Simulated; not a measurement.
Crystal: MgTe.

```
CELL_PARAMETERS angstrom
4.57074 0.00000 0.00000
2.28537 3.95837 0.00000
2.28537 1.31946 3.73199
ATOMIC_POSITIONS crystal
Te 0.25000 0.25000 0.25000
Mg 0.00000 0.00000 0.00000
```

The cell comes from a database or a generator and needn't be the stable form of this composition.

- Program: an electronic-structure code
- Task: relaxation of cell and atoms
- Functional: exchange-only PBE
- Potentials or basis: built-in PAW
- Cutoff: 420 eV
- Density cutoff: 1680 eV
- k mesh: 7 × 7 × 7
- Occupations: fixed
- Spin: no spin polarisation

At the start: volume 33.76 Å³/atom.

Task: Where does the relaxation end?

Result: Over 4 steps the energy falls by 71.8 meV/atom and the volume is 39.01 Å³/atom (+15.5 %); space group F-43m (No. 216, to 0.05 Å).

The path:
```tsv
step	energy change (eV)	largest force (eV/Å)	volume (Å³)
1	0.0000	0.0000	67.52
2	-0.1427	0.0000	77.89
3	-0.1427	0.0000	78.02
4	-0.1436	0.0000	78.02
```

Final structure:
```cif
data_structure
_symmetry_space_group_name_H-M 'P 1'
_symmetry_Int_Tables_number 1
_cell_length_a 4.7963
_cell_length_b 4.7963
_cell_length_c 4.7963
_cell_angle_alpha 60.000
_cell_angle_beta 60.000
_cell_angle_gamma 60.000
_cell_volume 78.02
loop_
_atom_site_label
_atom_site_type_symbol
_atom_site_fract_x
_atom_site_fract_y
_atom_site_fract_z
_atom_site_occupancy
Te1 Te 0.25000 0.25000 0.25000 1
Mg1 Mg 0.00000 0.00000 0.00000 1
```

Caveat: the potentials were made for another functional, which shifts forces and pressure; the volume moved by over 15 %.

The run behind this (2 atoms in its input) needed 5.2 s of wall time on 2 threads of Arm Neoverse V1. The host was shared, so the time is rough. The program was a development build.
